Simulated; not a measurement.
## Field gradients at the nuclei in Fe2O3

The cell is a measured structure from the Crystallography Open Database (COD).

Space group C2/c (No. 15); a = 8.7231, b = 5.0355, c = 5.4275 Å, β = 122.38°.

| site | Wyckoff | site symmetry | x | y | z |
| --- | --- | --- | --- | --- | --- |
| Fe | 8f | 1 | 0.6053 | 0.2500 | 0.5658 |
| O5 | 4e | 2 | 0.5000 | 0.9410 | 0.2500 |
| O7 | 8f | 1 | 0.8510 | 0.9060 | 0.2520 |

One atom of each set is listed; the run and its k-mesh use a cell of 10 atoms with edges of 5.04, 5.04, 5.43 Å.

Method: Kohn–Sham DFT, PBE, plane waves and PAW, scalar-relativistic, collinear spin, 420 eV cutoff, Γ-centred 8×8×7 k-points, Fermi–Dirac smearing 0.05 eV. Start moments as typed (μB): 5 on each Fe, none on the rest. The program fits them to the shells of the files, so those used differ somewhat.

Conventions: |V_zz| ≥ |V_yy| ≥ |V_xx|, η = (V_xx − V_yy)/V_zz, C_Q = eQV_zz/h. ν_Q = 3|C_Q|/[2I(2I − 1)].

¹⁷O: I = 5/2, Q = -25.58 mb. Q values from Pyykkö, Mol. Phys. 116, 1328 (2018).

```
site  atoms          first shell  C_Q (MHz)     η  ν_Q (MHz)
  O5      2  4 Fe at 1.94–2.13 Å       3.26  0.65      0.490
  O7      4  4 Fe at 1.93–2.11 Å       3.36  0.59      0.505
```

Fe has no stable isotope with a ground-state quadrupole moment in the table, so these sites are left out.

The largest force is 0.9 eV/Å, so the atoms aren't at the calculated equilibrium and relaxing them would move these values. Runs of this kind can end above the lowest electronic state. With no gap above 0.1 eV, as in a metal, the gradients converge slowly in k; expect changes of a tenth or more on a denser mesh. Semilocal functionals can leave a metal where correlation in the d or f shell opens a gap in the real compound, and that would change the values at and beside Fe. Measured Fe2O3 orders antiferromagnetically, but in this run all moments are parallel, as the start or the cell imposes: fields and spin densities carried over to other atoms belong to this order alone, and gaps, moments and gradients can differ too.

Timing: the run behind this (10 atoms in its input) took 11 min of wall time on one thread of Arm Neoverse N1, with a peak memory of 1.5 GiB. Launch command: `dft run input.yaml --threads 1 --pin off --max-ram 3072MiB --backend cpu --events-out ev --progress --plain --runs-dir out`. The host was shared, and the program was a development build.
